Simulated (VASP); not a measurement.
The system is SrCrO3.

```xyz
5
Lattice="3.8932 0.0000 0.0000 0.0000 3.8932 0.0000 0.0000 0.0000 3.8932" Properties=species:S:1:pos:R:3 pbc="T T T"
Sr    1.9466    1.9466    1.9466
Cr    0.0000    0.0000    0.0000
O     0.0000    0.0000    1.9466
O     0.0000    1.9466    0.0000
O     1.9466    0.0000    0.0000
```

The cell comes from a database or a generator and needn't be the stable form of this composition.

```yaml
Program: VASP 6.6.1
Task: single point
Functional: PBE
Potentials_or_basis: VASP PAW PBE potentials, release 64 (Sr_sv, Cr_pv, O)
Cutoff: 520 eV
k_mesh: 7 × 7 × 7
Occupations: fermi-dirac, width 0.05 eV
Spin: collinear spin, ferromagnetic start
Starting_moments: "[0.0, 3.0, 0.0, 0.0, 0.0] μB"
```

On this cell: pressure -5.4 GPa; largest force zero by symmetry; net moment 2.00 μB per cell; site moments Sr +0.00; Cr +1.88; O +0.01 μB; band gap on the k mesh none (metal or under the smearing width).

The same run follows on a disturbed copy (atoms moved at random, drawn with an rms of 0.05 Å):

```
Sr Cr O
1.0
     3.89320    0.00000    0.00000
     0.00000    3.89320    0.00000
     0.00000    0.00000    3.89320
Sr Cr O
1 1 3
Direct
  0.49802 0.50388 0.49744
  0.99190 0.98372 0.00008
  0.99550 0.99070 0.49853
  0.99598 0.50205 0.00402
  0.50019 0.00096 0.99794
```

Task: What changes?

Result: The energy (extrapolated to zero smearing) moves by +1.8 meV/atom; pressure -4.9 GPa; largest force 0.224 eV/Å; net moment 2.00 μB per cell; site moments Sr +0.00; Cr +1.88; O +0.01 μB; band gap on the k mesh none (metal or under the smearing width).

Forces on the atoms (eV/Å):
```
Sr  -0.057 -0.214  0.033
Cr  -0.004  0.111 -0.007
O    0.077  0.162  0.068
O    0.068 -0.071 -0.091
O   -0.084  0.011 -0.003
```

Stress tensor (GPa, compression positive):
```
-5.05  0.09 -0.01
 0.09 -4.56  0.05
-0.01  0.05 -5.16
```

Caveats: a cell with one magnetic atom can't hold antiferromagnetic order, which such compounds often take; semilocal functionals often make such compounds metallic where correlation or magnetic order opens a gap, which also shifts bond lengths.

Of two timed runs behind this (PBE single point; inputs of 5 atoms), the shorter took 50 s of wall time and the longer 6.5 min, on one MPI rank of AMD EPYC 9R45 (Zen 5). Launch command: `mpirun -np 1 vasp_std > vasp.out`. The hosts were shared, so the times are rough.
